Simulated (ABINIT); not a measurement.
# Sn (Fd-3m) in ABINIT: settings compared, part 2 of 2

ABINIT 10.8.3 (patched build).

## 4. Band structure, HLE16

Contents of run.abi:

```
# Datasets: ground state, then fixed potential
ndtset 2

# Pseudopotentials
pp_dirpath "./"
pseudos "Sn.GGA_PBE-JTH_sp.xml"

# Structure
acell 3*1.0 Angstrom
rprim
     0.0000000000     3.2333428000     3.2333428000
     3.2333428000     0.0000000000     3.2333428000
     3.2333428000     3.2333428000     0.0000000000
ntypat 1
znucl 50
natom 2
typat 1 1
xred
     0.7500000000     0.7500000000     0.7500000000
     0.5000000000     0.5000000000     0.5000000000

# Plane-wave basis
ecut 15.0
pawecutdg 30.0

# Exchange and correlation
ixc -545

# Bands and occupations
occopt 3
tsmear 0.00183747

# SCF cycle
nstep 100

# Output
iomode 3
prtwf 0
prteig 0
prtebands 0
enunit 2
prtden1 1
prtvha1 1
prtvclmb1 1
prtpot1 1

# Dataset 1
kptopt1 1
ngkpt1 7 7 7
nshiftk1 1
shiftk1 0.0 0.0 0.0
nband1 8
tolvrs1 1.0e-9

# Dataset 2: bands along G-X-W-K-G-L-U-W-L-K
iscf2 -2
getden2 1
nband2 12
nbdbuf2 2
tolwfr2 1.0e-12
kptopt2 -9
ndivsm2 5
prteig2 1
prtvol2 -3
kptbounds2
     0.0000000000     0.0000000000     0.0000000000
     0.5000000000     0.0000000000     0.5000000000
     0.5000000000     0.2500000000     0.7500000000
     0.3750000000     0.3750000000     0.7500000000
     0.0000000000     0.0000000000     0.0000000000
     0.5000000000     0.5000000000     0.5000000000
     0.6250000000     0.2500000000     0.6250000000
     0.5000000000     0.2500000000     0.7500000000
     0.5000000000     0.5000000000     0.5000000000
     0.3750000000     0.3750000000     0.7500000000
```

Potentials or basis: JTH PAW PBE v2.0 sp.

Command:

```
$ abinit run.abi > log 2>&1
```

run.abo:

```text
.Version 10.8.3 of ABINIT
 DATASET    1 : space group Fd -3 m (#227); Bravais cF (face-center cubic)
================================================================================
 Values of the parameters that define the memory need for DATASET  1.
     intxc =       0    ionmov =       0      iscf =       7    lmnmax =      13
     lnmax =       5     mgfft =      32  mpssoang =       3    mqgrid =    3001
     natom =       2  nloc_mem =       2    nspden =       1   nspinor =       1
    nsppol =       1      nsym =      48    n1xccc =       1    ntypat =       1
    occopt =       3   xclevel =       2
       mpw =        1283          nfft =       32768          nkpt =          20
 PAW method is used; the additional fine FFT grid is defined by:
   mgfftf=        45    nfftf =     91125
================================================================================
================================================================================

 DATASET    2 : space group Fd -3 m (#227); Bravais cF (face-center cubic)
================================================================================
 Values of the parameters that define the memory need for DATASET  2.
     intxc =       0    ionmov =       0      iscf =      -2    lmnmax =      13
     lnmax =       5     mgfft =      32  mpssoang =       3    mqgrid =    3001
     natom =       2  nloc_mem =       2    nspden =       1   nspinor =       1
    nsppol =       1      nsym =      48    n1xccc =       1    ntypat =       1
    occopt =       3   xclevel =       2
       mpw =        1295          nfft =       32768          nkpt =          87
 PAW method is used; the additional fine FFT grid is defined by:
   mgfftf=        45    nfftf =     91125
================================================================================
================================================================================

--------------------------------------------------------------------------------
------------- Echo of variables that govern the present computation ------------
--------------------------------------------------------------------------------
 -outvars: echo values of preprocessed input variables --------
            acell      1.8897261259E+00  1.8897261259E+00  1.8897261259E+00 Bohr
              amu      1.18710000E+02
             ecut      1.50000000E+01 Hartree
           enunit           2
           getden1          0
           getden2          1
             iscf1          7
             iscf2         -2
              ixc        -545
           jdtset        1    2
           kptopt1          1
           kptopt2         -9
         kptrlatt        7    0    0      0    7    0      0    0    7
          kptrlen1     6.04872244E+01
          kptrlen2     3.00000000E+01
            natom           2
            nband1          8
            nband2         12
           nbdbuf1          0
           nbdbuf2          2
           ndtset           2
           ndivsm1          0
           ndivsm2          5
            ngfft          32      32      32
          ngfftdg          45      45      45
             nkpt1         20
             nkpt2         87
[... 737 lines left out ...]

================================================================================

 ----iterations are completed or convergence reached----

 Mean square residual over all n,k,spin=   49.868E-14; max=  99.958E-14
 reduced coordinates (array xred) for    2 atoms
       0.750000000000      0.750000000000      0.750000000000
       0.500000000000      0.500000000000      0.500000000000

 cartesian coordinates (angstrom) at end:
    1      4.85001420000000     4.85001420000000     4.85001420000000
    2      3.23334280000000     3.23334280000000     3.23334280000000
 length scales=  1.889726125908  1.889726125908  1.889726125908 bohr
              =  1.000000000000  1.000000000000  1.000000000000 angstroms
 Eigenvalues (hartree) for nkpt=  87  k points:
 kpt#   1, nband= 12, wtk=  1.00000, kpt=  0.0000  0.0000  0.0000 (reduced coord)
  -0.42908   -0.08988   -0.04218   -0.04218   -0.04218    0.04928    0.04928    0.04928
   0.23403    0.24399    0.24399    0.32960
 kpt#   2, nband= 12, wtk=  1.00000, kpt=  0.0357  0.0000  0.0357 (reduced coord)
  -0.42852   -0.09740   -0.04439   -0.04439   -0.03484    0.04834    0.05224    0.05224
   0.23638    0.24014    0.24454    0.33062
 kpt#   3, nband= 12, wtk=  1.00000, kpt=  0.0714  0.0000  0.0714 (reduced coord)
  -0.42683   -0.11322   -0.05024   -0.05024   -0.01965    0.04567    0.06034    0.06034
   0.23059    0.24323    0.24618    0.33366
 kpt#   4, nband= 12, wtk=  1.00000, kpt=  0.1071  0.0000  0.1071 (reduced coord)
  -0.42402   -0.13147   -0.05824   -0.05824   -0.00280    0.04171    0.07207    0.07207
   0.21886    0.24892    0.25411    0.33870
 kpt#   5, nband= 12, wtk=  1.00000, kpt=  0.1429  0.0000  0.1429 (reduced coord)
  -0.42009   -0.15040   -0.06715   -0.06715    0.01342    0.03702    0.08616    0.08616
   0.20774    0.25276    0.26840    0.34564
 kpt#   6, nband= 12, wtk=  1.00000, kpt=  0.1786  0.0000  0.1786 (reduced coord)
  -0.41506   -0.16945   -0.07618   -0.07618    0.02754    0.03211    0.10178    0.10178
[... 229 lines left out ...]
 kpt#  83, nband= 12, wtk=  1.00000, kpt=  0.4306  0.4306  0.6389 (reduced coord)
  -0.36272   -0.28091   -0.13235   -0.09488    0.02254    0.10402    0.13056    0.18074
   0.24391    0.26846    0.33989    0.36199
 kpt#  84, nband= 12, wtk=  1.00000, kpt=  0.4167  0.4167  0.6667 (reduced coord)
  -0.35705   -0.28650   -0.13939   -0.09928    0.02625    0.11399    0.14422    0.16762
   0.23526    0.26371    0.36215    0.37193
 kpt#  85, nband= 12, wtk=  1.00000, kpt=  0.4028  0.4028  0.6944 (reduced coord)
  -0.35068   -0.29324   -0.14362   -0.10334    0.02712    0.11838    0.15810    0.16361
   0.22840    0.26111    0.37991    0.38772
 kpt#  86, nband= 12, wtk=  1.00000, kpt=  0.3889  0.3889  0.7222 (reduced coord)
  -0.34414   -0.30041   -0.14518   -0.10684    0.02667    0.11131    0.17095    0.17203
   0.22472    0.26157    0.38495    0.40359
 kpt#  87, nband= 12, wtk=  1.00000, kpt=  0.3750  0.3750  0.7500 (reduced coord)
  -0.33896   -0.30615   -0.14437   -0.10964    0.02587    0.09903    0.18120    0.18205
   0.22794    0.26633    0.38213    0.41174
 Eigenvalues (   eV  ) for nkpt=  87  k points:
 kpt#   1, nband= 12, wtk=  1.00000, kpt=  0.0000  0.0000  0.0000 (reduced coord)
 -11.67593   -2.44570   -1.14786   -1.14786   -1.14786    1.34105    1.34105    1.34105
   6.36833    6.63935    6.63935    8.96878
 kpt#   2, nband= 12, wtk=  1.00000, kpt=  0.0357  0.0000  0.0357 (reduced coord)
 -11.66059   -2.65041   -1.20782   -1.20782   -0.94802    1.31527    1.42144    1.42144
   6.43215    6.53467    6.65426    8.99658
 kpt#   3, nband= 12, wtk=  1.00000, kpt=  0.0714  0.0000  0.0714 (reduced coord)
 -11.61460   -3.08096   -1.36708   -1.36708   -0.53468    1.24261    1.64186    1.64186
   6.27474    6.61859    6.69900    9.07944
 kpt#   4, nband= 12, wtk=  1.00000, kpt=  0.1071  0.0000  0.1071 (reduced coord)
 -11.53809   -3.57736   -1.58490   -1.58490   -0.07611    1.13506    1.96112    1.96112
   5.95551    6.77356    6.91463    9.21647
 kpt#   5, nband= 12, wtk=  1.00000, kpt=  0.1429  0.0000  0.1429 (reduced coord)
 -11.43126   -4.09256   -1.82734   -1.82734    0.36511    1.00744    2.34456    2.34456
   5.65290    6.87797    7.30347    9.40528
 kpt#   6, nband= 12, wtk=  1.00000, kpt=  0.1786  0.0000  0.1786 (reduced coord)
 -11.29438   -4.61103   -2.07285   -2.07285    0.74939    0.87375    2.76963    2.76963
[... 230 lines left out ...]
  -9.87022   -7.64405   -3.60134   -2.58178    0.61337    2.83066    3.55283    4.91826
   6.63704    7.30523    9.24877    9.85033
 kpt#  84, nband= 12, wtk=  1.00000, kpt=  0.4167  0.4167  0.6667 (reduced coord)
  -9.71588   -7.79612   -3.79291   -2.70143    0.71426    3.10170    3.92452    4.56126
   6.40185    7.17591    9.85459   10.12078
 kpt#  85, nband= 12, wtk=  1.00000, kpt=  0.4028  0.4028  0.6944 (reduced coord)
  -9.54260   -7.97944   -3.90818   -2.81193    0.73808    3.22130    4.30216    4.45215
   6.21515    7.10506   10.33797   10.55038
 kpt#  86, nband= 12, wtk=  1.00000, kpt=  0.3889  0.3889  0.7222 (reduced coord)
  -9.36461   -8.17449   -3.95049   -2.90738    0.72581    3.02895    4.65174    4.68115
   6.11499    7.11774   10.47492   10.98232
 kpt#  87, nband= 12, wtk=  1.00000, kpt=  0.3750  0.3750  0.7500 (reduced coord)
  -9.22360   -8.33073   -3.92840   -2.98341    0.70390    2.69469    4.93064    4.95371
   6.20265    7.24734   10.39837   11.20396

== END DATASET(S) ==============================================================
================================================================================

 -outvars: echo values of variables after computation  --------
            acell      1.8897261259E+00  1.8897261259E+00  1.8897261259E+00 Bohr
           etotal1    -7.7741236343E+00
            fcart1    -3.8223352650E-47  1.3771414140E-30  3.8223352650E-47
                       3.8223352650E-47 -1.3771414140E-30 -3.8223352650E-47
            rprim      0.0000000000E+00  3.2333428000E+00  3.2333428000E+00
                       3.2333428000E+00  0.0000000000E+00  3.2333428000E+00
                       3.2333428000E+00  3.2333428000E+00  0.0000000000E+00
           strten1     2.4475905359E-04  2.4475905359E-04  2.4475905359E-04
                       0.0000000000E+00  0.0000000000E+00  0.0000000000E+00
           xangst      4.8500142000E+00  4.8500142000E+00  4.8500142000E+00
                       3.2333428000E+00  3.2333428000E+00  3.2333428000E+00
             xred      7.5000000000E-01  7.5000000000E-01  7.5000000000E-01
                       5.0000000000E-01  5.0000000000E-01  5.0000000000E-01
 Calculation completed.
```

What came out:

| Property | Result |
| --- | --- |
| Free energy | -211.5447 eV |
| Band gap on the k mesh | none (metal or under the smearing width) |

Levels at the corners of the path, in eV from the Fermi level:
| point | band 2 | band 3 | band 4 | band 5 | band 6 | band 7 |
| --- | --- | --- | --- | --- | --- | --- |
| Γ | -1.33 | -0.03 | -0.03 | -0.03 | 2.45 | 2.45 |
| X | -7.69 | -2.17 | -2.17 | 1.68 | 1.68 | 7.54 |
| W | -7.66 | -2.55 | -2.55 | 3.57 | 3.57 | 4.85 |
| K | -7.22 | -2.82 | -1.87 | 1.82 | 3.81 | 6.04 |
| Γ | -1.33 | -0.03 | -0.03 | -0.03 | 2.45 | 2.45 |
| L | -6.25 | -1.06 | -1.06 | 0.25 | 3.62 | 3.62 |
| U | -7.22 | -2.82 | -1.87 | 1.82 | 3.81 | 6.04 |
| W | -7.66 | -2.55 | -2.55 | 3.57 | 3.57 | 4.85 |
| L | -6.25 | -1.06 | -1.06 | 0.25 | 3.62 | 3.62 |
| K | -7.22 | -2.82 | -1.87 | 1.82 | 3.81 | 6.04 |

Caveat: the cutoff is too short for stress, so the log's stress isn't used; the potentials were made for a functional far from this one; the potentials were made for another functional, which shifts forces and pressure; spin-orbit coupling is left out, which moves the levels of the heavy elements; this set keeps more shells in the core, which shifts pressures and gaps; the atomic spheres overlap.

## 5. Equation of state, PBE

Contents of run.abi:

```
ndtset 7
getwfk -1
scalecart1 3*0.9795861087
scalecart2 3*0.9864848297
scalecart3 3*0.9932883884
scalecart4 3*1.0000000000
scalecart5 3*1.0066227096
scalecart6 3*1.0131594038
scalecart7 3*1.0196128224

pp_dirpath "./"
pseudos "Sn.GGA_PBE-JTH_sp.xml"

acell 3*1.0 Angstrom
rprim
     0.0000000000     3.2333428000     3.2333428000
     3.2333428000     0.0000000000     3.2333428000
     3.2333428000     3.2333428000     0.0000000000
ntypat 1
znucl 50
natom 2
typat 1 1
xred
     0.7500000000     0.7500000000     0.7500000000
     0.5000000000     0.5000000000     0.5000000000

ecut 15.0
pawecutdg 30.0

kptopt 1
ngkpt 7 7 7
nshiftk 1
shiftk 0.0 0.0 0.0

ixc 11

nband 8
occopt 3
tsmear 0.00183747

nstep 100
tolvrs 1.0e-9

iomode 3
prtwf 1
prtden 0
prteig 0
prtebands 0
enunit 2
```

Command:

```
$ abinit run.abi > log 2>&1
```

It converged, with:

```
Equilibrium volume : 36.94 Å³/atom (rough: see the caveat)
Bulk modulus       : 36 GPa (rough)
```

Energy against volume, from the lowest point:
```csv
volume (Å³/atom),energy (meV/atom)
31.775,104.77
32.451,74.86
33.127,50.66
33.803,31.57
34.479,17.08
35.155,6.69
35.831,0.00
```

Caveat: the cutoff is too short for stress, so the log's stress isn't used; pressures at fixed basis lie under the slope of the energies; the minimum lies near or beyond the end of the volumes run; this set keeps more shells in the core, which shifts pressures and gaps; the atomic spheres overlap.

## 6. Summary

| task | level | potentials or basis | cutoff (eV) | fine-grid cutoff | gap on the mesh (eV) | pressure (GPa) |
| --- | --- | --- | --- | --- | --- | --- |
| band structure | PBE | PseudoDojo NC SR PBE v0.4.1 standard | 980 | - | none | 3.9 |
| band structure | LDA-VWN | JTH PAW LDA v2.0 sp | 408 | 816.342 eV | none | 0.3 |
| band structure | HLE16 | JTH PAW PBE v2.0 sp | 408 | 816.342 eV | none | - |
| equation of state | PBE | JTH PAW PBE v2.0 sp | 408 | 816.342 eV | - | - |

Alike in all rows: no spin polarisation; cell as given; k mesh 7 × 7 × 7; smearing fermi-dirac 0.05 eV.

Caveats: spin-orbit coupling is left out, which moves the levels of the heavy elements (some runs); this set keeps more shells in the core, which shifts pressures and gaps (some runs); the atomic spheres overlap (some runs); the potentials were made for a functional far from this one (some runs); the potentials were made for another functional, which shifts forces and pressure (some runs); pressures at fixed basis lie under the slope of the energies (some runs); the minimum lies near or beyond the end of the volumes run (some runs).

Total energies depend on the potentials used, so only differences within one code and one set of settings carry meaning.
